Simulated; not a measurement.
Crystal: ZnCl2.

```
CELL_PARAMETERS angstrom
3.70000 0.00000 0.00000
0.00000 3.70000 0.00000
0.00000 0.00000 10.67000
ATOMIC_POSITIONS crystal
Zn 0.50000 0.50000 0.50000
Zn 0.00000 0.00000 0.00000
Cl 0.50000 0.00000 0.87500
Cl 0.50000 0.00000 0.37500
Cl 0.00000 0.50000 0.62500
Cl 0.00000 0.50000 0.12500
```

- Program: an electronic-structure code
- Task: single point
- Functional: PBE
- Potentials or basis: built-in PAW
- Cutoff: 420 eV (not typed: the program's choice for these potentials)
- k mesh: 7 × 7 × 3
- Occupations: fermi-dirac, width 0.05 eV
- Spin: no spin polarisation

On this cell: pressure 1.9 GPa; largest force 0.136 eV/Å; band gap on the k mesh 3.85 eV, direct.

The same run follows on a disturbed copy (atoms moved at random, drawn with an rms of 0.05 Å):

```
Zn Cl
1.0
     3.70000    0.00000    0.00000
     0.00000    3.70000    0.00000
     0.00000    0.00000   10.67000
Zn Cl
2 4
Direct
  0.50536 0.51077 0.49728
  0.99702 0.99941 0.99400
  0.50622 0.00635 0.87341
  0.51157 0.99774 0.37402
  0.01064 0.49317 0.62911
  0.00632 0.50061 0.12584
```

Problem. What does the disturbed cell give?

Solution. The energy moves by +5.8 meV/atom; pressure 1.4 GPa; largest force 0.637 eV/Å; band gap on the k mesh 3.74 eV, direct.

Forces in eV/Å, atoms in the order of the input:
```
Zn   0.065 -0.277  0.443
Zn   0.221  0.005  0.597
Cl  -0.222 -0.013 -0.338
Cl   0.003  0.272 -0.179
Cl  -0.073  0.015 -0.279
Cl   0.006 -0.001 -0.244
```

Stress tensor (GPa, compression positive):
```
 1.57  0.01  0.21
 0.01  1.24 -0.36
 0.21 -0.36  1.50
```

Caveats: odd divisions of the mesh miss points on the zone boundary, where band edges often lie, so the gap on the mesh can be too wide; the cell's inner coordinates are idealised or old, which leaves forces on the atoms.

A k mesh can miss the band edges.

Timing: of two timed runs behind this (PBE single point; inputs of 6 atoms), the shorter needed 2.2 s of wall time and the longer 8.4 s, on 2 threads of Intel Xeon Platinum 8581C (Emerald Rapids). Launch command: `dft run input.yaml --threads 2 --pin off --max-ram 5120MiB --backend cpu --events-out ev --progress --plain --runs-dir out`. The hosts were shared, so the times are rough. The program was a development build.
